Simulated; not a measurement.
**HfSi₂ (Cmcm)**

Method: DFT PBE, scalar-relativistic, plane waves, PAW.

Settings: cutoff 420 eV, Γ-centred mesh 10×10×10 on the computed 6-atom cell, Gaussian smearing of 0.10 eV; no spin polarisation.

The structure is relaxed at this level of theory with its symmetry kept. Whether it is the stable form of this composition wasn't checked.

```cif
data_structure
_symmetry_space_group_name_H-M 'Cmcm'
_symmetry_Int_Tables_number 63
_cell_length_a 3.6825
_cell_length_b 14.5920
_cell_length_c 3.6598
_cell_angle_alpha 90.000
_cell_angle_beta 90.000
_cell_angle_gamma 90.000
_cell_volume 196.66
loop_
_atom_site_label
_atom_site_type_symbol
_atom_site_symmetry_multiplicity
_atom_site_Wyckoff_symbol
_atom_site_fract_x
_atom_site_fract_y
_atom_site_fract_z
_atom_site_occupancy
Hf1 Hf 4 c 0.00000 0.10546 0.75000 1
Si1 Si 4 c 0.00000 0.44572 0.75000 1
Si2 Si 4 c 0.50000 0.24972 0.75000 1
```

(1) Formation energy from the elements' standard states (uncorrected)?

(2) Density of states at the Fermi level?

(3) Löwdin character within 0.5 eV of the Fermi level?

(4) Bulk modulus?

(5) Its pressure derivative?

(6) Bader charges (e)?

Spin-orbit coupling is left out, which matters for the bands of heavy elements.

## Answers

(1) -0.563 eV/atom.

(2) 1.26 states/eV per cell.

(3) Hf 5d 49 %, Si 3p 35 %, Si 3s 9 %, unprojected 5 %.

(4) 126 GPa.

(5) 4.0.

(6) Hf (2 in the cell) 1.35, Si (2 in the cell) -0.83, Si (2 in the cell) -0.52.

Time and hardware: 10 of the runs behind this (inputs of 2 to 6 atoms) needed 1.4 s to 3.2 min of wall time each (median 2.8 min), on 1 to 2 threads of Arm Neoverse V1 or Intel Xeon Platinum 8488C (Sapphire Rapids), where recorded. For example: PBE fixed-volume relaxation (6 runs), 2.5 to 3.2 min each on 1 to 2 threads; PBE single point, 3 min on one thread. This isn't a like-for-like benchmark. Some hosts were shared, and the program was a development build.
